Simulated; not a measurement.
## K2ZrO3: Coordination and O-17 quadrupole coupling

Cell: a structure deposited in the COD, its atoms then relaxed with PBE in this cell.

```cif
data_K2ZrO3
_symmetry_space_group_name_H-M 'Pnma'
_symmetry_Int_Tables_number 62
_cell_length_a 5.9300
_cell_length_b 10.4800
_cell_length_c 7.0300
_cell_angle_alpha 90.000
_cell_angle_beta 90.000
_cell_angle_gamma 90.000
loop_
_atom_site_label
_atom_site_type_symbol
_atom_site_symmetry_multiplicity
_atom_site_Wyckoff_symbol
_atom_site_fract_x
_atom_site_fract_y
_atom_site_fract_z
K K 8 d 0.2652 0.5858 0.1138
Zr Zr 4 c 0.2790 0.2500 0.1596
O13 O 4 c 0.1613 0.7500 0.3923
O17 O 8 d 0.0171 0.1212 0.2306
```

One atom of each set is listed.

Method: Kohn–Sham DFT, PBE, plane waves and PAW, scalar-relativistic, 420 eV cutoff, Γ-centred 4×3×4 k-points, Fermi–Dirac smearing 0.02 eV.

Q(O-17) = -25.58 mb.

(1) Order the O environments from the weakest to the strongest quadrupole coupling.
A. O13: 1 Zr at 1.91 Å; also 4 K at 2.68–2.91 Å
B. O17: 2 Zr at 2.10–2.12 Å, angle 100°; also 4 K at 2.75–3.01 Å

## Answers

(1) B (0.425 MHz, η = 0.20), A (1.12 MHz, η = 0.40).

At O13 V_zz points along its bond to Zr (within 10°). Like point charges on the first shell alone (each adding as 1/d³) would give the same order.

Without spin–orbit coupling (the program notes it for Zr) the gradients can shift by some per cent, and by up to a factor of two, as the program warns.

Timing: the run behind this (24 atoms in its input) needed 9.7 min (wall time) on one thread of Arm Neoverse N1, with a peak memory of 1.2 GiB. The command was `dft run input.yaml --threads 1 --pin off --max-ram 3072MiB --backend cpu --events-out ev --progress --plain --runs-dir out`. The host was shared, so the time is rough. The program was a development build.
